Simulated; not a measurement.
A crystal relaxed with r2SCAN has space group Cmcm (No. 63) and a = 3.592 Å, b = 9.346 Å, c = 9.670 Å.

```csv
atom,site,x,y,z
Ti,4c,0.5000,0.1841,0.2500
Al,8f,0.5000,0.1405,0.9443
Xx,8f,0.5000,0.3125,0.0665
Xx,8f,0.5000,0.0445,0.1170
Xx,4c,0.0000,0.2641,0.2500
```

With r2SCAN the valence top lies at Γ and the conduction bottom at Y, 3.47 eV higher; the smallest vertical gap, at Γ–Y (0.10 of the way from Γ), is 3.71 eV. The HSE06 gap is indirect, 4.75 eV (Γ to Y), below the direct gap of 5.01 eV at Γ. Meshes: r2SCAN 8×8×4, HSE06 4×4×2. r2SCAN's ε∞ is 3.8, 3.7 and 4.1 along x, y and z.

Task: Which element is Xx?
A. O
B. Se
C. Te
D. S

Result: A. Xx is O: a 16-atom cell of TiAl2O5 (Cmcm) from a materials database. Ti has 6 O at 1.83–2.14 Å; Al has 6 O at 1.83–2.08 Å; O has 3 Al at 1.85–2.00 Å and 1 Ti at 2.14 Å; O has 2 Al at 1.83–1.90 Å and 1 Ti at 1.83 Å; O has 2 Ti at 1.95 Å and 2 Al at 2.08 Å.

(Simulation; spin polarisation is off.)

The meshes of the hybrids are coarse, so their gaps aren't converged to the digits shown.

For a response run the program warns that the ground state's bands aren't all converged, so ε∞ carries an extra error.

Run times: 7 timed runs behind this (inputs of 16 atoms) needed 21 s to 1.8 min of wall time each (median 31 s), on one NVIDIA H100 GPU, with 2 threads of AMD EPYC 7R13 (Zen 3). Among them: r2SCAN single point, 21 s; HSE06 single point, 75 s. The times give a sense of scale, and aren't a controlled comparison. The hosts were shared, and the program was a development build.
